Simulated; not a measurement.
**LuVO₄ — Lu-176 nuclear quadrupole resonance**

Cell: a structure deposited in the COD (listed for 873 K), its atoms then relaxed with PBE in this cell.

```cif
data_LuVO4
_symmetry_space_group_name_H-M 'I4_1/amd:1'
_symmetry_Int_Tables_number 141
_cell_length_a 7.0367
_cell_length_b 7.0367
_cell_length_c 6.2718
_cell_angle_alpha 90.000
_cell_angle_beta 90.000
_cell_angle_gamma 90.000
loop_
_atom_site_label
_atom_site_type_symbol
_atom_site_symmetry_multiplicity
_atom_site_Wyckoff_symbol
_atom_site_fract_x
_atom_site_fract_y
_atom_site_fract_z
Lu Lu 4 a 0.0000 0.5000 0.2500
V V 4 b 0.0000 0.0000 0.5000
O O 16 h 0.0000 0.1875 0.3252
```

One atom of each set is listed; the run and its k-mesh use a cell of 12 atoms with edges of 5.88, 5.88, 5.88 Å.

Computed with an electronic-structure code: DFT, PBE, plane waves and PAW, scalar-relativistic, 420 eV cutoff, Γ-centred 5×5×5 k-points, Fermi–Dirac smearing 0.02 eV.

Lu-176: I = 7, Q = 4970 mb (year-2017 value). Static lattice, zero field.

(1) The simulated lines lie at 14.3, 42.9, 71.5, 100.1, 128.6, 157.2, 185.8 MHz. What are |C_Q|, η and |V_zz| at Lu?

Answers

(1) The lines follow from diagonalising the quadrupole Hamiltonian. Here |C_Q| = 1734 MHz, η = 0.00 and |V_zz| = 14.43 × 10²¹ V/m². The calculation gives V_zz positive; the lines don't show the sign. The site has 8 O at 2.25–2.43 Å.

An axis of threefold or higher order runs through Lu, so V_zz lies along it and η is zero.

Without spin–orbit coupling the gradients at and beside Lu can be off by some per cent, at some sites by more.

Timing: the run behind this (12 atoms in its input) took 64 s of wall time on one thread of Arm Neoverse V1. Command: `dft run input.yaml --threads 1 --pin off --max-ram 2560MiB --backend cpu --events-out ev --progress --plain --runs-dir out`. The host was shared, and the program was a development build.
